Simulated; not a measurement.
The system is Sr.

```
Sr
1.0
     0.00000    3.04235    3.04235
     3.04235    0.00000    3.04235
     3.04235    3.04235    0.00000
Sr
1
Cartesian
  0.0000 0.0000 0.0000
```

Base run:

- Program: an electronic-structure code
- Functional: r2SCAN
- Potentials or basis: all-electron LAPW, scalar-relativistic
- Cutoff: 69 eV (chosen from the basis error)
- Basis error allowed: 0.001 eV/atom
- k mesh: 8 × 8 × 8
- Occupations: fermi-dirac, width 0.05 eV
- Spin: no spin polarisation

Its results: pressure 0.1 GPa.

Q: The run is repeated on the same cell with these changes: functional from r2SCAN to PBEsol. What comes out?

A: Pressure -0.9 GPa.

Of two timed runs behind this, the shorter took 2 s of wall time and the longer 4.6 s, on one thread of AMD EPYC 7R43 (Zen 3) or Intel Xeon Platinum 8488C (Sapphire Rapids). Shared hosts; development build.
